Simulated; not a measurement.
A plane-wave DFT run (scalar-relativistic PAW potentials unless the input names others): input and command.

```yaml
crystal:
  lattice:
    - [2.8283865522, 1.6329697373, 4.0395197552]
    - [-2.8283865522, 1.6329697373, 4.0395197552]
    - [0.0, -3.2659394746, 4.0395197551]
  atoms:
    - { symbol: Xx, position: [0.5, 0.5, 0.5] }
    - { symbol: B, position: [0.8035575406, 0.3183252279, 0.8035575406] }
    - { symbol: B, position: [0.8035575406, 0.8035575406, 0.3183252279] }
    - { symbol: B, position: [0.3183252279, 0.8035575406, 0.8035575406] }
    - { symbol: B, position: [0.6816747721, 0.1964424594, 0.1964424594] }
    - { symbol: B, position: [0.1964424594, 0.6816747721, 0.1964424594] }
    - { symbol: B, position: [0.1964424594, 0.1964424594, 0.6816747721] }
    - { symbol: B, position: [0.0077878872, 0.323836666, 0.0077878872] }
    - { symbol: B, position: [0.0077878872, 0.0077878872, 0.323836666] }
    - { symbol: B, position: [0.323836666, 0.0077878872, 0.0077878872] }
    - { symbol: B, position: [0.676163334, 0.9922121128, 0.9922121128] }
    - { symbol: B, position: [0.9922121128, 0.676163334, 0.9922121128] }
    - { symbol: B, position: [0.9922121128, 0.9922121128, 0.676163334] }
    - { symbol: C, position: [0.6191277366, 0.6191277366, 0.6191277366] }
    - { symbol: C, position: [0.3808722634, 0.3808722634, 0.3808722634] }
basis:
  ecutwfc: 420
kpoints:
  mp_grid: { grid: [9, 9, 9] }
hamiltonian:
  xc: pbe
scf:
  occupations: { method: gaussian, width: 0.1 }
  max_iter: 75
output:
  forces: true
  eigenvalues: true
  stress: true
```

```bash
dft run input.yaml --threads 4 --pin off --max-ram 9216MiB --backend cpu --events-out ev --progress --plain --runs-dir out
```

Problem. Will this input run?

Solution. The program refuses it, because of an unknown element (crystal.atoms[0].symbol: "B" → "Xx"). With the sound run's settings it is accepted.

Abridged log:
```
Error: YAML parse error: error: line 7 column 17: `Xx` is not an element symbol (H … Og, case-exact)
 --> <input>:7:17
  |
5 |     - [0.0, -3.2659394746, 4.0395197551]
6 |   atoms:
7 |     - { symbol: Xx, position: [0.5, 0.5, 0.5] }
  |                 ^ `Xx` is not an element symbol (H … Og, case-exact)
8 |     - { symbol: B, position: [0.8035575406, 0.3183252279, 0.8035575406] }
9 |     - { symbol: B, position: [0.8035575406, 0.8035575406, 0.3183252279] }
  |
```